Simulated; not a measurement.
Level of theory: DFT PBE, scalar-relativistic, plane waves, PAW. All cells share a 420 eV cutoff and Γ-centred k meshes spaced at most about 0.3 Å⁻¹ (about 0.25 or finer for metals, 2π included). No spin polarisation.

Temperature and zero-point effects are left out.

Compare these two cells of MoIr3, each relaxed at this level.

A.

Space group R-3m:H (No. 166). a = 4.393 Å, b = 4.393 Å, c = 10.955 Å, α = 90.00°, β = 90.00°, γ = 120.00°
```csv
atom,site,symmetry,x,y,z
Mo,3a,-3m,0.0000,0.0000,0.0000
Ir,6c,3m,0.0000,0.0000,0.7379
Ir,3b,-3m,0.6667,0.3333,0.8333
```

B.

Space group Fm-3m (No. 225). a = 6.237 Å, b = 6.237 Å, c = 6.237 Å, α = 90.00°, β = 90.00°, γ = 90.00°
| atom | site | symmetry | x | y | z |
| --- | --- | --- | --- | --- | --- |
| Mo | 4a | m-3m | 0.0000 | 0.0000 | 0.0000 |
| Ir | 8c | -43m | 0.2500 | 0.7500 | 0.7500 |
| Ir | 4b | m-3m | 0.5000 | 0.0000 | 0.0000 |

Task: Which is lower in energy, and by how much?

Result: A is lower, by 9 meV/atom. A has Mo and Ir ordered on bcc sites, space group R-3m (No. 166), 15.3 Å³/atom and no gap on its mesh; B has the BiF3 (D0_3) type, space group Fm-3m (No. 225), 15.2 Å³/atom and no gap. Counting all near atoms (those within 1.25 times the shortest distance at each site; a plus sign parts nearer from farther groups; a slash parts the counts of unlike sites), A has Mo 14, Ir 11/8+6 and B has Mo 8+6, Ir 8+6. Even the lower one lies +0.31 eV/atom against the reference forms of the elements (uncorrected), so neither is stable at this level. Both come from invented guesses. The lowest form computed isn't among them: it has the Ni3Sn (D0_19) type, space group P6_3/mmc (No. 194), 14.6 Å³/atom, is reached from a cell as deposited in COD and lies 0.65 eV/atom below the best shown.

The k mesh leaves some 4 meV/atom of noise in the energy of each metallic cell. These runs have no spin–orbit coupling, which can matter for Ir. Cells relaxed within their symmetry can be saddle points. Some structure types and database cells were kept out of the candidates from the start, so a known form may be missing.
